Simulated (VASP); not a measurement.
# NbGa3 (I4/mmm) in VASP: further runs

One crystal, NbGa3, is run at these levels: PBEsol; tasks: single point.

Program: VASP 6.6.1. These are calculated values, not measurements. Logs are shortened: lines on timing, memory, paths and dates and some standing lists are left out, and cuts for length are marked.

## 1. The crystal as given

The structure is tetragonal, space group I4/mmm (No. 139). Conventional cell: a = 3.793 Å, b = 3.793 Å, c = 8.705 Å, α = 90.00°, β = 90.00°, γ = 90.00°. Nb (site symmetry 4/mmm) has 12 Ga at 2.68 to 2.89 Å as nearest neighbours. Around Ga (site symmetry 4/mmm) lie 4 Nb at 2.68 Å and 8 Ga at 2.89 Å. Ga (site symmetry -4m2) is surrounded by 8 Ga at 2.68 to 2.89 Å and 4 Nb at 2.89 Å.

## 2. Single point, PBEsol

The input, INCAR:

```
PREC = Accurate
ENCUT = 520
EDIFF = 1E-7
ISMEAR = 0
SIGMA = 0.1
LREAL = F
LASPH = T
NELM = 60
ALGO = Normal
ISIF = 2
LWAVE = F
LCHARG = F
GGA = PS
```

The input, KPOINTS:

```
Automatic mesh
0
Gamma
  12 12 12
```

The input, POSCAR:

```
NbGa3
1.0
   -1.8965000000      1.8965000000      4.3524500000
    1.8965000000     -1.8965000000      4.3524500000
    1.8965000000      1.8965000000     -4.3524500000
Nb Ga
1 3
Direct
    0.0000000000      0.0000000000      0.0000000000
    0.5000000000      0.5000000000      0.0000000000
    0.7500000000      0.2500000000      0.5000000000
    0.2500000000      0.7500000000      0.5000000000
```

Potentials or basis: VASP PAW PBE potentials, release 64 (Nb_sv, Ga_d).

Started as:

```bash
$ cat potpaw_PBE.64/Nb_sv/POTCAR potpaw_PBE.64/Ga_d/POTCAR > POTCAR
$ mpirun -np 1 vasp_std > vasp.out
```

OUTCAR:

```text
PREC = Accurate
   ENCUT = 520
   EDIFF = 1E-7
   ISMEAR = 0
   LREAL = F
   LASPH = T
   NELM = 60
   ISIF = 2
   GGA = PS

 ion  position               nearest neighbor table
   1  0.000  0.000  0.000-   2 2.68   2 2.68   2 2.68   2 2.68   4 2.89   3 2.89   4 2.89   4 2.89
                             3 2.89   3 2.89   4 2.89   3 2.89
   2  0.500  0.500  0.000-   1 2.68   1 2.68   1 2.68   1 2.68   4 2.89   3 2.89   4 2.89   3 2.89
                             4 2.89   4 2.89   3 2.89   3 2.89
   3  0.750  0.250  0.500-   4 2.68   4 2.68   4 2.68   4 2.68   2 2.89   1 2.89   2 2.89   1 2.89
                             2 2.89   2 2.89   1 2.89   1 2.89
   4  0.250  0.750  0.500-   3 2.68   3 2.68   3 2.68   3 2.68   2 2.89   1 2.89   2 2.89   2 2.89
                             1 2.89   1 2.89   2 2.89   1 2.89

  LATTYP: Found a body centered tetragonal cell.
 ALAT       =     3.7930000000
 C/A-ratio  =     2.2949907725

  Lattice vectors:

 A1 = (  -1.8965000000,   1.8965000000,   4.3524500000)
 A2 = (   1.8965000000,  -1.8965000000,   4.3524500000)
 A3 = (   1.8965000000,   1.8965000000,  -4.3524500000)

Analysis of symmetry for initial positions (statically):
=====================================================================
 Subroutine PRICEL returns:
 Original cell was already a primitive cell.

 Routine SETGRP: Setting up the symmetry group for a
 body centered tetragonal supercell.

 Subroutine GETGRP returns: Found 16 space group operations
 (whereof 16 operations were pure point group operations)
 out of a pool of 16 trial point group operations.

The static configuration has the point symmetry D_4h.

Analysis of symmetry for dynamics (positions and initial velocities):
=====================================================================
 Subroutine PRICEL returns:
 Original cell was already a primitive cell.

 Routine SETGRP: Setting up the symmetry group for a
 body centered tetragonal supercell.

 Subroutine GETGRP returns: Found 16 space group operations
 (whereof 16 operations were pure point group operations)
 out of a pool of 16 trial point group operations.

The dynamic configuration has the point symmetry D_4h.

 Subroutine INISYM returns: Found 16 space group operations
 (whereof 16 operations are pure point group operations),
 and found     1 'primitive' translations

----------------------------------------------------------------------------------------

                                     Primitive cell

  volume of cell :      62.6180

  direct lattice vectors                    reciprocal lattice vectors
    -1.896500000  1.896500000  4.352450000     0.000000000  0.263643554  0.114877827
     1.896500000 -1.896500000  4.352450000     0.263643554  0.000000000  0.114877827
     1.896500000  1.896500000 -4.352450000     0.263643554  0.263643554  0.000000000

  length of vectors
     5.112459829  5.112459829  5.112459829     0.287584490  0.287584490  0.372848290

  position of ions in fractional coordinates (direct lattice)
     0.000000000  0.000000000  0.000000000
     0.500000000  0.500000000  0.000000000
     0.750000000  0.250000000  0.500000000
     0.250000000  0.750000000  0.500000000

  ion indices of the primitive-cell ions
   primitive index   ion index
                 1           1
                 2           2
                 3           3
                 4           4

----------------------------------------------------------------------------------------

 KPOINTS: Automatic mesh

Automatic generation of k-mesh.
 Grid dimensions read from file:
 generate k-points for:   12   12   12

 Generating k-lattice:

  Cartesian coordinates                     Fractional coordinates (reciprocal lattice)
     0.000000000  0.021970296  0.009573152     0.083333333  0.000000000  0.000000000
     0.021970296  0.000000000  0.009573152     0.000000000  0.083333333  0.000000000
     0.021970296  0.021970296  0.000000000     0.000000000  0.000000000  0.083333333

  Length of vectors
     0.023965374  0.023965374  0.031070691

  Shift w.r.t. Gamma in fractional coordinates (k-lattice)
     0.000000000  0.000000000  0.000000000

 Subroutine IBZKPT returns following result:
 ===========================================

 Found    163 irreducible k-points:

 Following reciprocal coordinates:
            Coordinates               Weight
  0.000000  0.000000  0.000000      1.000000
  0.083333 -0.000000  0.000000      8.000000
  0.166667 -0.000000  0.000000      8.000000
  0.250000 -0.000000  0.000000      8.000000
  0.333333 -0.000000  0.000000      8.000000
  0.416667 -0.000000  0.000000      8.000000
[... 16 lines left out ...]
  0.500000  0.166667  0.000000     16.000000
 -0.416667  0.166667 -0.000000     16.000000
 [... further k-points ...]
   k-points           NKPTS =    163   k-points in BZ     NKDIM =    163   number of bands    NBANDS=     31
   number of dos      NEDOS =    301   number of ions     NIONS =      4
   total plane-waves  NPLWV =  64000
   dimension x,y,z NGX =    40 NGY =   40 NGZ =   40
   dimension x,y,z NGXF=    80 NGYF=   80 NGZF=   80
   ions per type =               1   3
   NGX,Y,Z   is equivalent  to a cutoff of  13.01, 13.01, 13.01 a.u.
   NGXF,Y,Z  is equivalent  to a cutoff of  26.01, 26.01, 26.01 a.u.
 SYSTEM =  unknown system
   PREC   = accura    normal or accurate (medium, high low for compatibility)
   ISTART =      0    job   : 0-new  1-cont  2-samecut
   ICHARG =      2    charge: 1-file 2-atom 10-const
   ISPIN  =      1    spin polarized calculation?
   LNONCOLLINEAR =      F non collinear calculations
   LSORBIT =      F    spin-orbit coupling
   LASPH  =      T    aspherical Exc in radial PAW
   ENCUT  =  520.0 eV  38.22 Ry    6.18 a.u.   9.51  9.51  9.51*2*pi/ulx,y,z
   NELM   =     60;   NELMIN=  2; NELMDL= -5     # of ELM steps
   EDIFF  = 0.1E-06   stopping-criterion for ELM
   LREAL  =      F    real-space projection
   EDIFFG = 0.1E-05   stopping-criterion for IOM
   NSW    =      0    number of steps for IOM
   IBRION =     -1    ionic relax: 0-MD 1-quasi-New 2-CG
   NFREE  =      0    steps in history (QN), initial steepest desc. (CG)
   ISIF   =      2    stress and relaxation
   ISYM   =      2    0-nonsym 1-usesym 2-fastsym
   POTIM  = 0.5000    time-step for ionic-motion
   TEBEG  =    0.0;   TEEND  =   0.0 temperature during run
   PSTRESS=    0.0 pullay stress
   NELECT =      52.0000    total number of electrons
   NUPDOWN=      -1.0000    fix difference up-down
   EMIN   =  10.00;   EMAX   =-10.00  energy-range for DOS
   EFERMI =   0.00;   METHOD = LEGACY
   ISMEAR =     0;   SIGMA  =   0.10  broadening in eV -4-tet -1-fermi 0-gaus
   EFERMI_NEDOS =   21; number of points for ismear=-14 and -15
   IALGO  =     38    algorithm
   IMIX   =      4    mixing-type and parameters
     AMIX     =   0.40;   BMIX     =  1.00
     AMIX_MAG =   1.60;   BMIX_MAG =  1.00
  volume/ion in A,a.u.               =      15.65       105.64
  Fermi-wavevector in a.u.,A,eV,Ry     =   1.538779  2.907870 32.216411  2.367839
  Thomas-Fermi vector in A             =   2.645099
   LORBIT       =      0    0 simple, 1 ext, 2 COOP (PROOUT), +10 PAW based schemes
   GGA     = PS    functional components
   LHFCALC =     F    Hartree Fock is set to
   AEXX    =    0.0000 exact exchange contribution
   IVDW    =     0    specifies the selected vdW correction
   LEPSILON=     F    determine dielectric tensor
   LRPA    =     F    only Hartree local field effects (RPA)
 non-spin polarized calculation
 Gauss-broadening in eV      SIGMA  =   0.10
  energy-cutoff  :      520.00
  volume of cell :       62.62
 maximum number of plane-waves:      1703
 NGX is ok and might be reduce to    40
   NGX = 19   NGY = 19   NGZ = 19

 number of electron      51.9999986 magnetization

 Free energy of the ion-electron system (eV)
  ---------------------------------------------------
  ext. energy  EPLUGINS =         0.00000000
  ---------------------------------------------------
  free energy    TOTEN  =       -22.45167678 eV

  energy without entropy =      -22.44772706  energy(sigma->0) =      -22.44970192

 E-fermi :   9.0741     XC(G=0): -12.4694

 val. band max:        9.0689754284   @ k =  -0.2500  -0.3333   0.2500
 cond. band min:       9.0964987527   @ k =  -0.4167  -0.4167   0.2500
 fundamental gap:      0.0275233243
 Fermi energy:         9.0741220290

 k-point     1 :       0.0000    0.0000    0.0000
  band No.  band energies     occupation
      1     -45.9169      2.00000
      2     -22.1090      2.00000
      3     -22.1090      2.00000
      4     -21.9452      2.00000
      5      -6.3924      2.00000
      6      -6.2774      2.00000
[... 23 lines left out ...]
     30      12.6880      0.00000
     31      12.6914      0.00000

 k-point     2 :       0.0833   -0.0000    0.0000
  band No.  band energies     occupation
      1     -45.9167      2.00000
      2     -22.1145      2.00000
      3     -22.1089      2.00000
      4     -21.9449      2.00000
      5      -6.3815      2.00000
      6      -6.2744      2.00000
[... 23 lines left out ...]
     30      11.8952      0.00000
     31      12.8184      0.00000

 k-point     3 :       0.1667   -0.0000    0.0000
  band No.  band energies     occupation
      1     -45.9160      2.00000
      2     -22.1293      2.00000
      3     -22.1084      2.00000
      4     -21.9443      2.00000
      5      -6.3496      2.00000
      6      -6.2659      2.00000
[... 23 lines left out ...]
     30      12.0814      0.00000
     31      12.9446      0.00000

 k-point     4 :       0.2500   -0.0000    0.0000
  band No.  band energies     occupation
      1     -45.9152      2.00000
      2     -22.1495      2.00000
      3     -22.1078      2.00000
      4     -21.9435      2.00000
      5      -6.2989      2.00000
      6      -6.2561      2.00000
[... 635 lines left out ...]
     30      12.4407      0.00000
     31      13.5474      0.00000

 k-point    23 :       0.5000    0.1667    0.0000
  band No.  band energies     occupation
      1     -45.9126      2.00000
      2     -22.1859      2.00000
      3     -22.1238      2.00000
      4     -21.9397      2.00000
      5      -6.2277      2.00000
      6      -6.2229      2.00000
[... 23 lines left out ...]
     30      12.2859      0.00000
     31      13.0098      0.00000

 k-point    24 :      -0.4167    0.1667   -0.0000
  band No.  band energies     occupation
      1     -45.9128      2.00000
      2     -22.1808      2.00000
      3     -22.1241      2.00000
      4     -21.9396      2.00000
      5      -6.2377      2.00000
      6      -6.2107      2.00000
[... 23 lines left out ...]
     30      12.1283      0.00000
     31      12.7824      0.00000

 [... further k-points ...]

------------------------ aborting loop because EDIFF is reached ----------------------------------------

  FORCE on cell =-STRESS in cart. coord.  units (eV):
  Direction    XX          YY          ZZ          XY          YZ          ZX
  --------------------------------------------------------------------------------------
  -------------------------------------------------------------------------------------
  Total       -0.7432516     -0.7432516     -0.5297619      0.0000000      0.0000000      0.0000000
  in kB      -19.0172157    -19.0172157    -13.5547602      0.0000000      0.0000000      0.0000000
  external PRESSURE =     -17.1963972 kB  Pullay stress =       0.0000000 kB

 VOLUME and BASIS-vectors are now :
 -----------------------------------------------------------------------------
  energy-cutoff  :      520.00
  volume of cell :       62.62
      direct lattice vectors                 reciprocal lattice vectors
    -1.896500000  1.896500000  4.352450000     0.000000000  0.263643554  0.114877827
     1.896500000 -1.896500000  4.352450000     0.263643554  0.000000000  0.114877827
     1.896500000  1.896500000 -4.352450000     0.263643554  0.263643554  0.000000000

 POSITION                                       TOTAL-FORCE (eV/Angst)
 -----------------------------------------------------------------------------------
      0.00000      0.00000      0.00000         0.000000      0.000000      0.000000
      0.00000      0.00000      4.35245         0.000000      0.000000      0.000000
     -0.00000      1.89650      2.17623        -0.000000      0.000000      0.000000
      1.89650     -0.00000      2.17623        -0.000000     -0.000000     -0.000000
 -----------------------------------------------------------------------------------
    total drift:                               -0.000000     -0.000000      0.000000

  FREE ENERGIE OF THE ION-ELECTRON SYSTEM (eV)
  ---------------------------------------------------
  free  energy   TOTEN  =       -22.4516767815 eV

  energy  without entropy=      -22.4477270633  energy(sigma->0) =      -22.44970192
```

It took 3.6 min on 1 thread of Intel Xeon 6975P-C (Granite Rapids), shared host; peak memory 0.43 GiB.

What came out:

```
Free energy            : -22.4517 eV
Pressure               : -1.7 GPa
Band gap on the k mesh : none (metal or under the smearing width)
```

Stress tensor (GPa, compression positive):
```
-1.90  0.00  0.00
 0.00 -1.90  0.00
 0.00  0.00 -1.36
```

Caveat: the PAW data sets were made with another functional, which shifts forces and pressure a little.

(Continued in part 2 of 2.)
